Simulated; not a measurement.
# BaSO₄: consecutive steps of a trajectory

Theory: DFT PBE, scalar-relativistic, plane waves, PAW. Cutoff 420 eV, shifted (0.5, 0.5, 0.5 steps) 2×2×2 k-points, Fermi–Dirac smearing of 0.02 eV. The mesh is coarse. No spin polarisation.

18 atoms, starting at 1.00 times the perfect crystal's volume (space group F-43m, the cell as given, not relaxed at this level); Langevin thermostat at 200 K (friction 0.02 fs⁻¹), fixed cell; 28 steps of 2 fs. The run is short and not equilibrated.

Positions in Å, velocities in 0.01 Å/fs, forces in eV/Å; dE is the potential energy from the first frame shown.

```xyz
18
Lattice="0.0000 3.6988 -3.6988 7.3976 0.0000 0.0000 -3.6988 -7.3976 -3.6988" Properties=species:S:1:pos:R:3:v100:R:3:forces:R:3 pbc="T T T" time_fs=36.00 dE_eV=0.0000 T_K=212
Ba    3.6809    0.0026    0.0126   -0.0866   -0.0033   -0.0332    0.0232    0.0149   -0.0011
Ba    3.6380   -3.6534   -3.7191   -0.1690    0.1381   -0.0628   -0.0355   -0.1441   -0.0690
Ba    0.0216   -0.0183   -3.7342    0.0229   -0.0499   -0.0683    0.0110    0.1069    0.0689
S     0.0536   -3.6842   -3.7242    0.4347    0.3215   -0.0378    0.8261   -0.1989   -0.6041
S     3.6281    0.0047   -3.6448   -0.2077   -0.0423    0.2525   -0.0659    1.7299   -0.2493
S    -0.0187    0.0230   -0.0390   -0.0103    0.1539   -0.3864   -0.4951   -0.4441    1.6178
O     0.9073   -2.7948   -2.8956   -0.3434    0.3222    0.0313   -0.0258    0.2364    0.7377
O     4.4165    0.9786   -2.8136   -0.3516    0.6764    0.0856   -0.1054   -0.3842   -0.1548
O    -2.9262   -2.7602   -6.5224   -0.1624   -0.0360    0.1951   -0.1475   -0.1747   -0.8871
O     0.8394   -0.7638   -0.9541   -0.1208    0.3440   -0.1786    0.6903    0.2426   -0.4201
O     0.9579   -4.5324   -4.5468   -0.1475    0.3098   -0.7746    0.2394   -0.3252   -0.1334
O     4.5337   -0.7830   -4.5156   -0.2127    0.2582   -0.1035    0.5357   -0.5421   -0.1082
O     2.6977    0.7963   -4.5201   -0.4912   -0.2955    0.0234   -0.0845   -0.1611   -0.0252
O     6.3953    0.8108   -0.8382   -0.3434   -0.6982   -0.1374    0.0230   -0.1496    0.2513
O    -0.7573   -2.8495   -4.6247    0.3079    0.1688   -0.8183   -0.9895    0.8791   -0.8286
O     2.8207   -0.8652   -2.7647   -0.2411   -0.1993    0.1296    0.0469   -0.7060    0.3733
O     2.9871   -4.6699   -6.5268    0.5604    0.1255   -0.1366   -0.0608    0.3543   -0.3669
O    -0.8342   -4.5420   -2.9141   -0.3034   -0.0877    0.1338   -0.3857   -0.3341    0.7989
18
Lattice="0.0000 3.6988 -3.6988 7.3976 0.0000 0.0000 -3.6988 -7.3976 -3.6988" Properties=species:S:1:pos:R:3:v100:R:3:forces:R:3 pbc="T T T" time_fs=38.00 dE_eV=0.0089 T_K=212
Ba    3.6797    0.0026    0.0114   -0.0397    0.0069   -0.0804   -0.0092    0.0315    0.0331
Ba    3.6344   -3.6511   -3.7206   -0.1910    0.0942   -0.0875    0.0361   -0.1543   -0.0874
Ba    0.0214   -0.0193   -3.7354   -0.0398   -0.0489   -0.0436   -0.0084    0.1176    0.0568
S     0.0630   -3.6775   -3.7246    0.4685    0.3326   -0.0101   -0.2712   -0.5941   -0.8696
S     3.6243    0.0048   -3.6399   -0.1752    0.0484    0.2394   -0.1514    1.8616   -0.3587
S    -0.0195    0.0264   -0.0457   -0.0680    0.1870   -0.2704   -0.2900   -0.5551    2.0110
O     0.8986   -2.7881   -2.8935   -0.5076    0.3585    0.1882    0.2253    0.3588    0.8761
O     4.4101    0.9900   -2.8124   -0.2883    0.4515    0.0309   -0.2138   -0.5598   -0.2348
O    -2.9298   -2.7608   -6.5186   -0.1982   -0.0150    0.1759   -0.1892   -0.1061   -1.0374
O     0.8367   -0.7565   -0.9591   -0.1340    0.3789   -0.3217    0.8540    0.1704   -0.5689
O     0.9553   -4.5253   -4.5613   -0.1054    0.4022   -0.6651    0.3544   -0.2981    0.0670
O     4.5285   -0.7773   -4.5173   -0.3075    0.3078   -0.0603    0.5619   -0.5454   -0.0297
O     2.6868    0.7901   -4.5194   -0.5921   -0.3291    0.0505   -0.0264   -0.1958    0.0728
O     6.3902    0.7970   -0.8405   -0.1784   -0.6635   -0.1002   -0.2057    0.1392    0.0690
O    -0.7511   -2.8450   -4.6410    0.3219    0.2721   -0.7866   -0.7598    0.6629   -0.4392
O     2.8168   -0.8690   -2.7612   -0.1413   -0.1715    0.2234    0.1588   -0.6457    0.3600
O     2.9991   -4.6663   -6.5295    0.6250    0.2192   -0.1293   -0.1991    0.1742   -0.2674
O    -0.8404   -4.5451   -2.9106   -0.2901   -0.2010    0.1960    0.1337    0.1382    0.3475
18
Lattice="0.0000 3.6988 -3.6988 7.3976 0.0000 0.0000 -3.6988 -7.3976 -3.6988" Properties=species:S:1:pos:R:3:v100:R:3:forces:R:3 pbc="T T T" time_fs=40.00 dE_eV=0.0339 T_K=180
Ba    3.6788    0.0029    0.0101   -0.0448    0.0196   -0.0506   -0.0480    0.0521    0.0554
Ba    3.6308   -3.6495   -3.7220   -0.1637    0.0649   -0.0559    0.1011   -0.1539   -0.0905
Ba    0.0205   -0.0207   -3.7358   -0.0497   -0.0913   -0.0044   -0.0195    0.1208    0.0465
S     0.0711   -3.6701   -3.7253    0.3197    0.3980   -0.0634   -1.2035   -0.9637   -1.0361
S     3.6207    0.0072   -3.6351   -0.1832    0.1888    0.2375   -0.3061    1.7498   -0.4830
S    -0.0206    0.0291   -0.0494   -0.0230    0.0831   -0.0979    0.0482   -0.6303    2.0962
O     0.8907   -2.7808   -2.8897   -0.2748    0.3715    0.2028    0.4151    0.4432    0.9578
O     4.4044    0.9988   -2.8112   -0.2861    0.4170    0.0808   -0.2734   -0.6355   -0.2611
O    -2.9328   -2.7599   -6.5158   -0.1031    0.1051    0.0906   -0.2235   -0.0517   -1.1481
O     0.8365   -0.7490   -0.9669    0.1074    0.3743   -0.4619    0.8847    0.1900   -0.5486
O     0.9530   -4.5176   -4.5741   -0.1183    0.3686   -0.6057    0.4600   -0.2758    0.2365
O     4.5233   -0.7713   -4.5198   -0.2117    0.3015   -0.1873    0.5614   -0.5072    0.0643
O     2.6754    0.7845   -4.5189   -0.5510   -0.2358    0.0095    0.0420   -0.2156    0.1903
O     6.3855    0.7837   -0.8423   -0.2980   -0.6520   -0.0868   -0.4258    0.3996   -0.0843
O    -0.7454   -2.8397   -4.6559    0.2562    0.2463   -0.6759   -0.5748    0.4868   -0.0992
O     2.8139   -0.8748   -2.7571   -0.1423   -0.4050    0.1737    0.3237   -0.4962    0.2765
O     3.0103   -4.6611   -6.5328    0.4857    0.2940   -0.1904   -0.3635   -0.0854   -0.0938
O    -0.8461   -4.5487   -2.9055   -0.2442   -0.1265    0.2887    0.6019    0.5729   -0.0788
18
Lattice="0.0000 3.6988 -3.6988 7.3976 0.0000 0.0000 -3.6988 -7.3976 -3.6988" Properties=species:S:1:pos:R:3:v100:R:3:forces:R:3 pbc="T T T" time_fs=42.00 dE_eV=0.0550 T_K=156
Ba    3.6786    0.0036    0.0091    0.0200    0.0532   -0.0523   -0.0822    0.0741    0.0642
Ba    3.6276   -3.6483   -3.7234   -0.1584    0.0635   -0.0811    0.1466   -0.1439   -0.0777
Ba    0.0196   -0.0227   -3.7362   -0.0364   -0.1133   -0.0366   -0.0235    0.1204    0.0399
S     0.0767   -3.6622   -3.7281    0.2173    0.3786   -0.2188   -1.7708   -1.2845   -1.0942
S     3.6174    0.0119   -3.6298   -0.1550    0.2712    0.2768   -0.4619    1.3568   -0.7437
S    -0.0208    0.0310   -0.0499    0.0077    0.1011    0.0323    0.3562   -0.6845    1.8195
O     0.8851   -2.7742   -2.8852   -0.2808    0.2880    0.2461    0.4898    0.4516    0.9236
O     4.3987    1.0052   -2.8108   -0.2870    0.2251   -0.0350   -0.2724   -0.6182   -0.2151
O    -2.9358   -2.7585   -6.5154   -0.1959    0.0389   -0.0506   -0.2139    0.0210   -1.1726
O     0.8398   -0.7417   -0.9767    0.2214    0.3669   -0.5094    0.7733    0.3048   -0.3685
O     0.9510   -4.5123   -4.5859   -0.0723    0.1715   -0.5646    0.5021   -0.1962    0.3945
O     4.5198   -0.7668   -4.5243   -0.1442    0.1572   -0.2450    0.4574   -0.3559    0.2490
O     2.6639    0.7805   -4.5181   -0.5867   -0.1590    0.0809    0.1288   -0.2334    0.3218
O     6.3799    0.7723   -0.8435   -0.2732   -0.4799   -0.0392   -0.5356    0.5506   -0.1483
O    -0.7413   -2.8346   -4.6696    0.1621    0.2557   -0.6779   -0.4412    0.3775    0.1519
O     2.8109   -0.8835   -2.7548   -0.1400   -0.4529    0.0498    0.5300   -0.2711    0.1543
O     3.0197   -4.6562   -6.5363    0.4456    0.1710   -0.1502   -0.5078   -0.3661    0.1061
O    -0.8494   -4.5509   -2.9021   -0.0677   -0.0779    0.0324    0.9250    0.8970   -0.4046
18
Lattice="0.0000 3.6988 -3.6988 7.3976 0.0000 0.0000 -3.6988 -7.3976 -3.6988" Properties=species:S:1:pos:R:3:v100:R:3:forces:R:3 pbc="T T T" time_fs=44.00 dE_eV=0.0652 T_K=144
Ba    3.6789    0.0043    0.0082    0.0135    0.0143   -0.0375   -0.1053    0.0925    0.0642
Ba    3.6249   -3.6471   -3.7247   -0.1129    0.0561   -0.0532    0.1787   -0.1235   -0.0549
Ba    0.0194   -0.0247   -3.7365    0.0075   -0.0827    0.0062   -0.0317    0.1130    0.0361
S     0.0809   -3.6568   -3.7336    0.1976    0.1638   -0.3269   -2.0817   -1.3348   -1.0066
S     3.6135    0.0185   -3.6241   -0.2385    0.3758    0.2849   -0.5189    0.7770   -1.1541
S    -0.0200    0.0323   -0.0484    0.0798    0.0270    0.1046    0.4875   -0.7506    1.3113
O     0.8814   -2.7682   -2.8797   -0.0949    0.3078    0.2848    0.4373    0.3264    0.7431
O     4.3936    1.0094   -2.8119   -0.2169    0.2042   -0.0644   -0.2242   -0.4985   -0.1023
O    -2.9405   -2.7578   -6.5175   -0.2701    0.0389   -0.1510   -0.1211    0.1644   -1.0916
O     0.8450   -0.7350   -0.9862    0.2923    0.3076   -0.4233    0.6139    0.4488   -0.1298
O     0.9506   -4.5089   -4.5967    0.0327    0.1692   -0.5111    0.5181   -0.1162    0.5028
O     4.5181   -0.7643   -4.5284   -0.0384    0.1070   -0.1584    0.2729   -0.1202    0.4784
O     2.6515    0.7763   -4.5157   -0.6492   -0.2665    0.1571    0.2124   -0.2131    0.4231
O     6.3731    0.7621   -0.8451   -0.4092   -0.5363   -0.1181   -0.5277    0.5956   -0.1232
O    -0.7384   -2.8283   -4.6823    0.1408    0.3682   -0.5806   -0.2959    0.2517    0.3547
O     2.8096   -0.8923   -2.7550    0.0163   -0.4096   -0.0660    0.6797   -0.0803    0.1054
O     3.0272   -4.6524   -6.5387    0.3053    0.1979   -0.0734   -0.6156   -0.6219    0.2848
O    -0.8511   -4.5515   -2.9021   -0.0887    0.0363   -0.0464    1.1215    1.0895   -0.6415
18
Lattice="0.0000 3.6988 -3.6988 7.3976 0.0000 0.0000 -3.6988 -7.3976 -3.6988" Properties=species:S:1:pos:R:3:v100:R:3:forces:R:3 pbc="T T T" time_fs=46.00 dE_eV=0.0604 T_K=146
Ba    3.6793    0.0049    0.0075    0.0260    0.0460   -0.0279   -0.1141    0.1038    0.0555
Ba    3.6225   -3.6457   -3.7255   -0.1300    0.0796   -0.0289    0.1942   -0.0966   -0.0270
Ba    0.0194   -0.0260   -3.7363   -0.0060   -0.0500    0.0187   -0.0465    0.0953    0.0371
S     0.0832   -3.6544   -3.7399    0.0286    0.0824   -0.2958   -2.1189   -1.0885   -0.7983
S     3.6088    0.0261   -3.6190   -0.2292    0.3582    0.2187   -0.4833    0.1584   -1.5327
S    -0.0184    0.0320   -0.0451    0.0720   -0.0500    0.2060    0.4284   -0.7229    0.6481
O     0.8785   -2.7608   -2.8739   -0.2049    0.4185    0.2807    0.2735    0.0704    0.4474
O     4.3897    1.0125   -2.8137   -0.1700    0.1208   -0.1118   -0.1734   -0.3309    0.0206
O    -2.9458   -2.7549   -6.5228   -0.2510    0.2611   -0.3727   -0.0039    0.3115   -0.9492
O     0.8526   -0.7284   -0.9942    0.4529    0.3657   -0.3649    0.4248    0.5879    0.1343
O     0.9534   -4.5051   -4.6062    0.2366    0.2210   -0.4344    0.4876   -0.0554    0.5902
O     4.5181   -0.7624   -4.5308    0.0226    0.0939   -0.0661    0.0682    0.1249    0.6725
O     2.6384    0.7719   -4.5118   -0.6602   -0.1639    0.2411    0.2794   -0.1706    0.4832
O     6.3628    0.7517   -0.8467   -0.6036   -0.5082   -0.0357   -0.3713    0.5176   -0.0010
O    -0.7364   -2.8217   -4.6925    0.0692    0.2820   -0.4374   -0.1751    0.1125    0.4938
O     2.8109   -0.9001   -2.7552    0.1183   -0.3663    0.0458    0.7732    0.0746    0.0941
O     3.0325   -4.6494   -6.5389    0.2205    0.0886    0.0636   -0.6604   -0.8393    0.4368
O    -0.8516   -4.5491   -2.9030    0.0465    0.2042   -0.0535    1.2176    1.1473   -0.8053
18
Lattice="0.0000 3.6988 -3.6988 7.3976 0.0000 0.0000 -3.6988 -7.3976 -3.6988" Properties=species:S:1:pos:R:3:v100:R:3:forces:R:3 pbc="T T T" time_fs=48.00 dE_eV=0.0375 T_K=142
Ba    3.6797    0.0053    0.0070    0.0167   -0.0083   -0.0250   -0.1066    0.1083    0.0375
Ba    3.6200   -3.6436   -3.7259   -0.1161    0.1349   -0.0096    0.1898   -0.0718    0.0003
Ba    0.0196   -0.0268   -3.7355    0.0249   -0.0283    0.0594   -0.0651    0.0748    0.0461
S     0.0825   -3.6529   -3.7462   -0.0899    0.0785   -0.3283   -1.8987   -0.7699   -0.5823
S     3.6037    0.0332   -3.6154   -0.2786    0.3384    0.1286   -0.4119   -0.3721   -1.7510
S    -0.0166    0.0302   -0.0406    0.1040   -0.1312    0.2267    0.1897   -0.5945   -0.1317
O     0.8744   -2.7537   -2.8684   -0.2115    0.2749    0.2574    0.1095   -0.1788    0.1523
O     4.3860    1.0148   -2.8159   -0.1952    0.1142   -0.1003   -0.1196   -0.1527    0.1303
O    -2.9504   -2.7499   -6.5311   -0.2055    0.2478   -0.4506    0.1034    0.4183   -0.7579
O     0.8613   -0.7207   -1.0023    0.4045    0.4033   -0.4255    0.2186    0.7008    0.4156
O     0.9582   -4.5006   -4.6142    0.2399    0.2338   -0.3575    0.3921    0.0261    0.6790
O     4.5176   -0.7613   -4.5301   -0.0791    0.0258    0.1387   -0.0837    0.3166    0.7523
O     2.6261    0.7703   -4.5060   -0.5638    0.0005    0.3388    0.3181   -0.1433    0.5019
O     6.3511    0.7445   -0.8496   -0.5486   -0.2262   -0.2406   -0.0763    0.3085    0.2379
O    -0.7358   -2.8156   -4.6991   -0.0034    0.3187   -0.2139   -0.1222    0.0232    0.5252
O     2.8158   -0.9075   -2.7543    0.3802   -0.3659    0.0349    0.7992    0.1973    0.0888
O     3.0344   -4.6493   -6.5384   -0.0282   -0.0861   -0.0064   -0.6190   -0.9539    0.5223
O    -0.8502   -4.5427   -2.9054    0.0904    0.4309   -0.1916    1.1827    1.0632   -0.8665
```

**Question.** What is the next frame? The thermostat's random kicks make it one of many possible.

**Answer.**
```xyz
18
Lattice="0.0000 3.6988 -3.6988 7.3976 0.0000 0.0000 -3.6988 -7.3976 -3.6988" Properties=species:S:1:pos:R:3:v100:R:3:forces:R:3 pbc="T T T" time_fs=50.00 dE_eV=0.0004 T_K=155
Ba    3.6801    0.0048    0.0067    0.0168   -0.0400   -0.0019   -0.0835    0.1096    0.0154
Ba    3.6182   -3.6408   -3.7256   -0.0623    0.1375    0.0397    0.1656   -0.0505    0.0202
Ba    0.0194   -0.0271   -3.7340   -0.0374   -0.0081    0.0963   -0.0859    0.0536    0.0550
S     0.0790   -3.6520   -3.7538   -0.2448    0.0277   -0.4291   -1.4741   -0.3991   -0.3258
S     3.5981    0.0400   -3.6135   -0.2730    0.3304    0.0623   -0.3172   -0.8202   -1.8383
S    -0.0144    0.0277   -0.0381    0.1049   -0.1119    0.0029   -0.2226   -0.4962   -0.7300
O     0.8703   -2.7492   -2.8642   -0.2042    0.1568    0.1438   -0.0315   -0.3769   -0.1170
O     4.3827    1.0155   -2.8179   -0.1371   -0.0351   -0.0939   -0.0754    0.0417    0.2276
O    -2.9550   -2.7453   -6.5420   -0.2436    0.2201   -0.6183    0.2167    0.5251   -0.5245
O     0.8703   -0.7116   -1.0085    0.4835    0.5148   -0.1784    0.0804    0.7275    0.5926
O     0.9619   -4.4962   -4.6206    0.1269    0.2074   -0.2783    0.2972    0.0874    0.7014
O     4.5172   -0.7599   -4.5259    0.0327    0.1202    0.2774   -0.1797    0.4505    0.7166
O     2.6140    0.7701   -4.4998   -0.6486   -0.0163    0.2826    0.3485   -0.1232    0.4986
O     6.3408    0.7412   -0.8546   -0.4687   -0.1118   -0.2396    0.2397    0.0513    0.4977
O    -0.7363   -2.8090   -4.7019   -0.0559    0.3461   -0.0751   -0.1395   -0.0071    0.4477
O     2.8234   -0.9145   -2.7540    0.3729   -0.3260    0.0032    0.7580    0.2842    0.1041
O     3.0331   -4.6529   -6.5382   -0.0962   -0.2741    0.0189   -0.4811   -0.9005    0.4682
O    -0.8455   -4.5333   -2.9107    0.3684    0.4948   -0.3365    0.9846    0.8428   -0.8098
```

Wall times with 18 atoms in the input: PBE single point, 5.7 s; PBE dynamics run, 84 s. They ran on 4 threads (processor not recorded). Launch command: `dft run input.yaml --threads 4 --pin off --max-ram 5120MiB --backend cpu --events-out ev --progress --plain --runs-dir out`. This isn't a like-for-like benchmark. The program was a development build.
